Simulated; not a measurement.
# Comparing deformations in GaN

Method: DFT PBE, scalar-relativistic, plane waves, PAW. The runs took a 420 eV cutoff, a Γ-centred 12×12×6 mesh and Gaussian smearing (0.05 eV). No spin polarisation. Energies are free energies at this smearing, counted from the undisturbed cell; pressure is positive in compression.

The starting cell (relaxed at this level):

```yaml
crystal:
  lattice:
    - [3.21843, 0.00000, 0.00000]
    - [-1.60921, 2.78724, 0.00000]
    - [0.00000, 0.00000, 5.24303]
  atoms:
    - { symbol: Ga, position: [0.33333, 0.66667, 0.99913] }
    - { symbol: Ga, position: [0.66667, 0.33333, 0.49913] }
    - { symbol: N, position: [0.33333, 0.66667, 0.37587] }
    - { symbol: N, position: [0.66667, 0.33333, 0.87587] }
```

The cell is strained by ε times a Voigt pattern (xx, yy, zz, yz, xz, xy; engineering shear) with fractional coordinates fixed. τ = (1/V0) dE/dε comes from the stress tensor. Of each scan, only the three points used here are listed.

```csv
pattern,ε,τ (GPa)
"(1, 0, 0, 0, 0, 0)",-0.0150,-5.94
"(1, 0, 0, 0, 0, 0)",0.0000,0.00
"(1, 0, 0, 0, 0, 0)",0.0150,5.29
"(0, 0, 0, 0, 0, 1)",-0.0250,-3.56
"(0, 0, 0, 0, 0, 1)",0.0000,0.00
"(0, 0, 0, 0, 0, 1)",0.0125,1.78
```

Question: Which constants do the scans give, and which deformation costs least for the same size of strain tensor?

Answer: The slope dτ/dε at zero (parabola through three points) is pᵀCp: (1, 0, 0, 0, 0, 0) gives C11 = 374 GPa; (0, 0, 0, 0, 0, 1) gives C66 = 142 GPa. The size of the strain tensor, ε:ε, is ε² times 1.0, 0.5. Per unit of it the stiffnesses are 374, 285 GPa, so (0, 0, 0, 0, 0, 1) is the softest of these: at ε:ε = (1 %)² the quadratic term costs 1.05 meV/atom against 1.37 for the stiffest. These are clamped-ion values.

Forces appear on the atoms along this scan, and letting them relax would lower the energy and soften the response.

Cost: 18 of the runs behind this (PBE single point; inputs of 4 atoms) needed 2.7 to 15 s of wall time each (median 7.7 s), on 1 to 2 threads of Arm Neoverse V2 or Intel Xeon 6975P-C (Granite Rapids). Launch command of the longest: `dft run input.yaml --threads 1 --pin off --max-ram 2560MiB --backend cpu --events-out ev --progress --plain --runs-dir out`. The hosts were shared with other jobs. The program was a development build.
